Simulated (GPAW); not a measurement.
The system is Ru.

```
Ru
1.0
     2.70580    0.00000    0.00000
    -1.35290    2.34329    0.00000
     0.00000    0.00000    4.28190
Ru
2
Direct
  0.66667 0.33333 0.75000
  0.33333 0.66667 0.25000
```

```yaml
Program: GPAW 26.7.0
Task: relaxation of cell and atoms
Functional: revPBE
Dispersion: D3
Potentials_or_basis: the program's PAW data sets (release 1.2.1) made for this functional
Cutoff: 600 eV
Basis: pw
k_mesh: 8 × 8 × 5
Occupations: fermi-dirac, width 0.05 eV
Spin: no spin polarisation
```

At the start: pressure -7.6 GPa; volume 13.57 Å³/atom.

How do energy, volume and symmetry change on relaxing?

Over 3 steps the energy falls by 7.4 meV/atom and the volume is 13.24 Å³/atom (-2.5 %); space group P6_3/mmc (No. 194, to 0.05 Å).

The path:
| step | energy change (eV) | largest force (eV/Å) | pressure (GPa) | volume (Å³) |
| --- | --- | --- | --- | --- |
| 1 | 0.0000 | 0.0001 | -7.64 | 27.15 |
| 2 | -0.0097 | 0.0001 | -4.69 | 26.89 |
| 3 | -0.0149 | 0.0000 | 0.36 | 26.47 |

Final structure:
```
Ru
1.0
     2.68418    0.00000    0.00000
    -1.34209    2.32457    0.00000
     0.00000    0.00000    4.24238
Ru
2
Direct
  0.66667 0.33333 0.75000
  0.33333 0.66667 0.25000
```

Caveat: the real-space grid changes only in steps as the cell moves; pairwise dispersion overbinds metals, which lowers pressure and volume.

Time and hardware: the revPBE+D3 cell relaxation behind this (2 atoms in its input) needed 36 s of wall time on one thread of Arm Neoverse V2. The host was shared with other jobs, which can slow a run.
